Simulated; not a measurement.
ThIr2: all-electron results

```yaml
crystal:
  lattice:
    - [0.00000, 3.82100, 3.82100]
    - [3.82100, 0.00000, 3.82100]
    - [3.82100, 3.82100, 0.00000]
  atoms:
    - { symbol: Th, position: [0.50000, 0.50000, 0.50000] }
    - { symbol: Th, position: [0.75000, 0.75000, 0.75000] }
    - { symbol: Ir, position: [0.12500, 0.12500, 0.12500] }
    - { symbol: Ir, position: [0.62500, 0.12500, 0.12500] }
    - { symbol: Ir, position: [0.12500, 0.12500, 0.62500] }
    - { symbol: Ir, position: [0.12500, 0.62500, 0.12500] }
```

Atoms are numbered in the order listed.

The cell comes from COD entry 1538761, which wasn't checked; take it as a given geometry.

No spin–orbit coupling, which matters for the heavy atoms here.

Methods: DFT, PBE, all-electron LAPW, scalar-relativistic; DFT, PBE, PAW with the program's default frozen-core files, scalar-relativistic.

For LAPW: a Γ-centred 6×6×6 k mesh, Fermi–Dirac smearing of 0.05 eV, basis error target 1 meV/atom, no spin polarisation. PAW takes a cutoff of 420 eV at this cell. The runs share mesh, smearing and spin set-up. Values come from LAPW unless marked.

| Item | Value |
| --- | --- |
| Pressure at this cell | 56.1 kbar |
| Band gap | none: bands cross the Fermi level, a metal |
| Density of states at the Fermi level (0.2 eV bin) | 7.50 states/eV per cell |
| Löwdin charges (with 0.62 e of the cell spilling out of the atomic basis, so their sizes and signs hang on that basis) | Th1 -0.30, Ir3 0.30 e |
| Bader charges (from the PAW run) | Th1 +1.60, Ir3 -0.80 e |
| Volume per atom | 125.5 bohr³ |

Timing: of two timed runs behind this (inputs of 6 atoms), the shorter needed 47 s of wall time and the longer 3.4 min, on 2 threads (processor not recorded). The program was a development build.
